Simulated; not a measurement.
InO: an elastic constant from a strain scan

Theory: DFT PBE+D3(BJ), scalar-relativistic, plane waves, PAW. Settings: plane waves to 420 eV, k-mesh 12×12×2 (Γ-centred), Gaussian smearing 0.05 eV. No spin polarisation. Energies are free energies at this smearing, counted from the undisturbed cell; pressure is positive in compression.

The starting cell (relaxed at this level; it needn't be the usual structure):

```yaml
crystal:
  lattice:
    - [3.42978, 0.00000, 0.00000]
    - [-1.71489, 2.97028, 0.00000]
    - [0.00000, 0.00000, 15.85202]
  atoms:
    - { symbol: In, position: [0.66667, 0.33333, 0.58953] }
    - { symbol: In, position: [0.66667, 0.33333, 0.41047] }
    - { symbol: O, position: [0.00000, 0.00000, 0.63988] }
    - { symbol: O, position: [0.00000, 0.00000, 0.36012] }
```

The cell is strained by ε times the Voigt pattern (0, 0, 0, 0, 0, 1) (xx, yy, zz, yz, xz, xy; engineering shear) with fractional coordinates fixed. The cell holds 4 atoms in V0 = 161.49 Å³. The stress column is τ = (1/V0) dE/dε, got from the stress tensor σ (compression positive) at each point as −det(1 + εP) σ : P(1 + εP)⁻¹, with P the pattern as a tensor.

```csv
ε,ΔE (meV/atom),τ (GPa)
-0.1312,63.624,-3.906
-0.1125,46.598,-3.323
-0.0937,32.221,-2.749
-0.0750,20.591,-2.189
-0.0562,11.532,-1.633
-0.0375,5.132,-1.086
-0.0187,1.278,-0.541
0.0000,0.000,0.000
0.0187,1.278,0.541
0.0375,5.132,1.086
0.0562,11.532,1.633
0.0750,20.591,2.189
0.0937,32.221,2.749
0.1125,46.598,3.323
0.1312,63.624,3.906
0.1500,?,?
```

**Question.** Which combination of elastic constants does this scan measure, and how large is it?

**Answer.** For small ε, τ = τ0 + Kε with K = pᵀCp, which for this pattern is C66 in the Cartesian frame shown. The parabola through τ at ε = -0.0187, 0 and 0.0187 has slope K = 28.9 GPa at zero. The energies per cell, E = NΔE, of the same two points give K = 2[E(ε₊)/ε₊ − E(ε₋)/ε₋]/[(ε₊ − ε₋)V0] = 29.0 GPa, in agreement. These are clamped-ion values.

**Question.** Predict the withheld row at ε = 0.1500 from the harmonic law, and compare.

**Answer.** ΔE = V0(τ0 ε + Kε²/2)/N = 81.989 meV/atom and τ = 4.34 GPa. The calculation gives 83.541 meV/atom and 4.51 GPa, a miss of 1.9 % of the harmonic energy, so the harmonic law still holds here.

Forces appear on the atoms along this scan, and letting them relax would lower the energy and soften the response.

Cost: 9 runs of about 2.3 core-minutes in all, on AMD EPYC 9R45 (Zen 5) (shared hosts).